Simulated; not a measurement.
# Ga2AsP: an axial (c/a) deformation path

One table from this session's results is given with a row withheld; the runs are named, their logs left out.

Method: DFT PBE, scalar-relativistic, plane waves, PAW.

## The structure to begin with

Symmetry: R3m, No. 160, trigonal system. The conventional cell has a = 3.930 Å, b = 3.930 Å, c = 19.252 Å, α = 90.00°, β = 90.00°, γ = 120.00°. Ga (site symmetry 3m) is surrounded by 3 P at 2.39 Å and 1 As at 2.45 Å. Around Ga (site symmetry 3m) lie 1 P at 2.36 Å and 3 As at 2.42 Å. P (site symmetry 3m) is surrounded by 4 Ga at 2.36 to 2.39 Å. Around As (site symmetry 3m) lie 4 Ga at 2.42 to 2.45 Å.

Coordinates:

```
CELL_PARAMETERS angstrom
1.96511 1.13456 6.41726
-1.96511 1.13456 6.41726
0.00000 -2.26911 6.41726
ATOMIC_POSITIONS crystal
Ga 0.99756 0.99756 0.99756
Ga 0.50249 0.50249 0.50249
P 0.62502 0.62502 0.62502
As 0.12493 0.12493 0.12493
```

The structure comes from the Materials Project (structure only).

Set-up of the first run:

input.yaml

```yaml
crystal:
  lattice:
    - [1.965109438, 1.134556463, 6.4172648725]
    - [-1.965109438, 1.134556463, 6.4172648725]
    - [0.0, -2.2691129261, 6.4172648725]
  atoms:
    - { symbol: Ga, position: [0.9975557, 0.9975557, 0.9975557] }
    - { symbol: Ga, position: [0.50249104, 0.50249104, 0.50249104] }
    - { symbol: P, position: [0.62501978, 0.62501978, 0.62501978] }
    - { symbol: As, position: [0.12493347, 0.12493347, 0.12493347] }
basis:
  ecutwfc: 350.0
kpoints:
  mp_grid: { grid: [6, 6, 6] }
hamiltonian:
  xc: pbe
scf:
  occupations: { method: gaussian, width: 0.1 }
output:
  forces: true
  stress: true
  eigenvalues: true
```

The run is started by

```sh
dft run input.yaml --threads 1 --pin off --max-ram 2560MiB --backend cpu --events-out ev --progress --plain --runs-dir out
```

Among the steps run: A first look at the start; The reference: the undisturbed cell on the scan's mesh; At ρ = 0.850; Point ρ = 1.200; Point ρ = 0.920; At ρ = 1.100; ρ = 0.960; ρ = 1.050; ρ = 0.800; Point ρ = 1.300.

One table of the session follows, with a row left open; its other results are not shown here.

Collected from the runs (energy zero: the undisturbed cell):

```
    ρ  ΔE (meV/atom)  pressure (GPa)  gap on the mesh (eV)
0.800          453.5            10.2                  0.00
0.850          227.5             6.5                  0.22
0.920              ?               ?                     ?
0.960           12.7             2.9                  0.88
1.000            0.0             2.7                  0.99
1.050           17.3             3.0                  0.87
1.100           63.0             3.8                  0.56
1.200          212.6             6.4                  0.00
1.300          402.2             9.7                  0.00
```

**Question.** Estimate the row for ρ = 0.920.

Worked estimate for «ΔE (meV/atom)». A straight line through the neighbours (0.850, 227.5) and (0.960, 12.7) gives 227.5 + (12.7 − 227.5) × (0.920 − 0.850) / (0.960 − 0.850) = 90.8; a parabola fitted to 4 rows on both sides gives 49.2.

The run gave: ΔE (meV/atom): 55.5; pressure (GPa): 3.7; gap on the mesh (eV): 0.61. In «ΔE (meV/atom)» the line misses by +35.3 and the parabola by -6.3.

Where the gap reads zero, the mesh chosen for the insulator is on the coarse side.

Limits of these values: Warnings in the runs' records: cutoff below recommended.

Cost: 10 of the runs behind this (PBE single point; inputs of 4 atoms) took 2.6 to 3.2 s of wall time each (median 2.7 s), on one thread of Intel Xeon 6975P-C (Granite Rapids). The hosts were shared, and the program was a development build.
